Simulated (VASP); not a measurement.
Set up this calculation in VASP 6.6.1, as the native input.

| Item | Value |
| --- | --- |
| Task | single point |
| Functional | PBE |
| Dispersion | D3(BJ) |
| Potentials or basis | VASP PAW PBE potentials, release 64 (Sn_d, S) |
| Cutoff | 520 eV |
| k mesh | 9 × 9 × 4 |
| Occupations | gaussian, width 0.02 eV |
| Spin | no spin polarisation |
| Dipole correction | no |
| Further INCAR settings | ALGO = Fast; EDIFF = 1e-06; NBANDS = 35 |

The structure of SnS2 lies in POSCAR:

```
SnS2
1.0
    3.6686004750      0.0000000000      0.0000000000
   -1.8343002375      3.1771012077      0.0000000000
    0.0000000000      0.0000000000     11.6523496660
Sn S
2 4
Direct
    0.3333333333      0.6666666667      0.6250799477
    0.6666666667      0.3333333333      0.1250799477
    0.6666666667      0.3333333333      0.7518782923
    0.3333333333      0.6666666667      0.2518782923
    0.0000000000      0.0000000000     -0.0019562400
    0.0000000000      0.0000000000      0.4980437600
```

Measurements of this composition are mostly on another form, of space group No. 164.

The input as run:

INCAR

```
SYSTEM = SnS2
ALGO = Fast
EDIFF = 1E-6
ENCUT = 520
GGA = PE
ISIF = 2
ISMEAR = 0
IVDW = 12
LASPH = .TRUE.
LCHARG = .TRUE.
LELF = .TRUE.
LREAL = .FALSE.
LVHAR = .TRUE.
LWAVE = .FALSE.
NBANDS = 35
NELM = 100
PREC = Accurate
SIGMA = 0.02
```

KPOINTS

```
k-points
0
G
  9 9 4
  0 0 0
```

Potentials or basis: VASP PAW PBE potentials, release 64 (Sn_d, S).

Run with:

```console
$ cat potpaw_PBE.64/Sn_d/POTCAR potpaw_PBE.64/S/POTCAR > POTCAR
$ mpirun -np 1 vasp_std > vasp.out
```

Results of the run:

```yaml
Pressure: -0.1 GPa
Largest_force: 0.008 eV/Å
Band_gap_on_the_k_mesh: 1.16 eV, indirect (least direct gap 1.48 eV)
Dispersion_energy_per_atom: -0.327 eV
```

Caveat: spin-orbit coupling is left out, which moves the levels of the heavy elements; an odd mesh through Γ misses points on the zone boundary, where band edges often lie.

Run time: 94 s on 1 thread of Intel(R) Xeon(R) 6975P-C (Granite Rapids), on a shared host, peak memory 0.32 GiB.
